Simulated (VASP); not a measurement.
Wanted: the native input for a VASP 6.6.1 run.

* Task: relaxation of cell and atoms
* Functional: BLYP
* Dispersion: D3
* Potentials or basis: VASP PAW PBE potentials, release 64 (In_d, As)
* Cutoff: 600 eV
* k mesh: 7 × 7 × 4
* Occupations: fermi-dirac, width 0.05 eV
* Spin: no spin polarisation
* Further INCAR settings: ALGO = Normal; EDIFF = 1e-06; IBRION = 2; EDIFFG = -0.01; NSW = 40; ISIF = 3

The structure of InAs lies in POSCAR:

```
InAs
1.0
    4.3113997005      0.0000000000      0.0000000000
   -2.1556998503      3.7337816665      0.0000000000
    0.0000000000      0.0000000000      7.0887855800
In As
2 2
Direct
    0.3333333333      0.6666666667      0.0005881400
    0.6666666667      0.3333333333      0.5005881400
    0.3333333333      0.6666666667      0.3749118600
    0.6666666667      0.3333333333      0.8749118600
```

Measurements of this composition are mostly on another form, of space group No. 216.

One way to write it, as run:

INCAR

```
  AGGAC = 1.0
  AGGAX = 1.0
  ALDAC = 0.0
  ALDAX = 1.0
  ALGO = Normal
  EDIFF = 1E-6
  EDIFFG = -0.01
  ENCUT = 600
  GGA = B5
  IBRION = 2
  ISIF = 3
  ISMEAR = -1
  IVDW = 11
  LASPH = T
  LCHARG = F
  LREAL = F
  LWAVE = F
  NELM = 60
  NSW = 40
  PREC = Accurate
  SIGMA = 0.05
  VDW_S6 = 1.0
  VDW_S8 = 1.682
  VDW_SR = 1.094
  VDW_SR8 = 1.0
```

KPOINTS

```
k-points
0
Gamma
  7 7 4
```

Potentials or basis: VASP PAW PBE potentials, release 64 (In_d, As).

The run is started by

```sh
$ cat potpaw_PBE.64/In_d/POTCAR potpaw_PBE.64/As/POTCAR > POTCAR
$ mpirun -np 1 vasp_std > vasp.out
```

It gave:

The relaxed volume is 29.91 Å³/atom. The relaxed cell is a = 4.377 Å, b = 4.377 Å, c = 7.212 Å, α = 90.00°, β = 90.00°, γ = 120.00° and the space group after relaxing (to 0.05 Å) is P6_3mc (No. 186). The energy gained by relaxing is 10.6 meV/atom. The ionic steps are 6 and the pressure after relaxing is 0.0 GPa. The largest force after relaxing is 0.008 eV/Å and the band gap on the k mesh is none (metal or under the smearing width). The dispersion energy per atom is -0.403 eV.

Caveat: the PAW data sets were made with another functional, which shifts forces and pressure a little; pairwise dispersion overbinds metals, which lowers pressure and volume; this crystal is a semiconductor, whose small gap the functional closes, so the metal is an error of the method.

Wall time 4.6 min on 1 thread of Intel(R) Xeon(R) Platinum 8375C CPU @ 2.90GHz (Ice Lake), on a shared host, peak memory 0.32 GiB.
